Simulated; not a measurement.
CHF3 on a (100) slab of MgO (Fm-3m (No. 225)), 4 planes, outer planes MgO (top) and MgO (bottom), 1 a cell of 36.2 Å², relaxed and still whole (its atoms last):

```
CELL_PARAMETERS angstrom
6.01585 0.00000 0.00000
0.00000 6.01585 0.00000
0.00000 0.00000 25.95067
ATOMIC_POSITIONS crystal
Mg 0.25000 0.25000 0.30828
Mg 0.25000 0.75000 0.30828
Mg 0.75000 0.25000 0.30828
Mg 0.75000 0.75000 0.30828
O 0.50000 0.50000 0.30828
O 0.50000 0.00000 0.30828
O 0.00000 0.50000 0.30828
O 0.00000 0.00000 0.30828
Mg 0.50000 0.50000 0.39024
Mg 0.50000 0.00000 0.39024
Mg 0.00000 0.50000 0.39024
Mg 0.00000 0.00000 0.39024
O 0.75000 0.75000 0.39024
O 0.75000 0.25000 0.39024
O 0.25000 0.75000 0.39024
O 0.25000 0.25000 0.39024
Mg 0.75045 0.74998 0.47239
Mg 0.75042 0.25007 0.47241
Mg 0.24955 0.74999 0.47231
Mg 0.24963 0.25005 0.47239
O 0.99965 0.00024 0.47219
O 0.99966 0.49981 0.47223
O 0.50038 0.00017 0.47196
O 0.50037 0.49988 0.47196
Mg 0.00093 0.99927 0.55370
Mg 0.00097 0.50086 0.55396
Mg 0.49922 0.99933 0.55275
Mg 0.49915 0.50077 0.55269
O 0.25088 0.24993 0.55461
O 0.25041 0.75010 0.55476
O 0.74928 0.25000 0.55616
O 0.74948 0.75011 0.55499
F 0.86038 0.28150 0.73075
C 0.88448 0.26704 0.67936
F 0.00464 0.08220 0.66854
F 0.00271 0.44644 0.66313
H 0.72360 0.26092 0.65943
```

All numbers below come from an electronic-structure code, DFT PBE, scalar-relativistic, plane waves, PAW. Cutoff 420 eV; k points 3×3×1 on the computed 37-atom cell (Γ-centred); Gaussian smearing, width 0.05 eV; no spin polarisation. The cell repeats along c with a dipole correction in the vacuum.

It binds with 0.09 eV a molecule against the clean slab and the free molecule (no zero-point or thermal terms); its shortest contact is H–O 2.69 Å. Take first-order desorption with no barrier to adsorption, no reaction on the face and an assumed prefactor of 10^13 s⁻¹.

Q: How long does a molecule stay at 400 K?

A: τ = ν⁻¹·exp(E/k_BT) with k_BT = 0.0345 eV: E/k_BT = 2.6, so τ ≈ 1×10^-12 s. At about one hit a site a second (10⁻⁶ mbar) the coverage is near τ × 1 s⁻¹, so a layer needs more than atmospheric pressure.

Q: Where does its peak lie in a desorption experiment heated at 2 K/s?

A: The peak obeys E/(k_B·T_p²) = (ν/β)·exp(−E/k_BT_p). Solving gives T_p ≈ 35 K (E/k_BT_p = 29.4). An error of 0.1 eV in E moves it by about 39 K, and larger molecules have larger prefactors, which lowers it.

Q: Is this physisorption or chemisorption?

A: The tightest contact, F–Mg 2.85 Å, is 1.44 times the sum of covalent radii, and deformation and lateral interaction add up to 0.00 eV; under 0.01 e cross the plane between them. This is physisorption.

The clean reference is an ideal cut relaxed in this small cell. Real faces with dangling bonds reconstruct or are passivated, and a lower clean face would weaken the binding, shorten τ and lower T_p.

This functional has no dispersion correction, so weak binding is underestimated.

Wall times, where recorded: PBE cell relaxation (2 atoms), 1.8 s; PBE single point (3 runs, 5 to 37 atoms), 3.8 to 30 s each; PBE relaxation (4 runs, 5 to 37 atoms), 17 s to 21 min each. They ran on 4 threads of various Arm Neoverse and Intel Xeon processors. Launch command of the longest: `dft run input.yaml --threads 4 --pin off --max-ram 10240MiB --backend cpu --events-out ev --progress --plain --runs-dir out`. This isn't a like-for-like benchmark. The hosts were shared, and the program was a development build.
